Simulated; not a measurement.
## LDA, PBE, PBEsol and r²SCAN on LiIn

```
CELL_PARAMETERS angstrom
0.00000 3.40750 3.40750
3.40750 0.00000 3.40750
3.40750 3.40750 0.00000
ATOMIC_POSITIONS crystal
Li 0.50000 0.50000 0.50000
Li 0.75000 0.75000 0.75000
In 0.00000 0.00000 0.00000
In 0.25000 0.25000 0.25000
```

Atom numbers follow the list: Li1, Li2, In3, In4.

The cell is the one relaxed in the Materials Project (mp-22460), not relaxed further here; entries there can be hypothetical.

Spin–orbit coupling is left out, though it moves levels of the heavy atoms by tenths of an eV or more.

One fixed cell is solved with several functionals by LAPW (all electrons), scalar-relativistically. A positive pressure means that the functional wants a larger cell.

Numerical set-up: a Γ-centred 9×9×9 k mesh, Fermi–Dirac smearing of 0.05 eV, basis error target 1 meV/atom, no spin polarisation.

**Question.** Order the settings by the pressure that they give at this fixed cell, lowest first.
A. PBEsol
B. r²SCAN
C. PBE
D. LDA

**Answer.** D (-2.38 GPa), A (-0.58 GPa), B (0.19 GPa), C (1.33 GPa).

| setting | P (GPa) | lowest level at Γ above −25 eV, from the valence-band top or, without a gap, the Fermi level (eV) |
| --- | --- | --- |
| r²SCAN | 0.19 | -15.98 |
| LDA | -2.38 | -15.16 |
| PBEsol | -0.58 | -15.18 |
| PBE | 1.33 | -15.25 |

Run times: 4 timed runs behind this (inputs of 4 atoms) took 42 to 53 s of wall time each, on one thread of Intel Xeon at 2.5 GHz (Skylake/Cascade Lake), where recorded. Launch command of the longest: `dft run input.yaml --threads 1 --pin off --max-ram 4096MiB --backend cpu --events-out ev --progress --plain --runs-dir out`. Some hosts were shared with other jobs. The program was a development build.
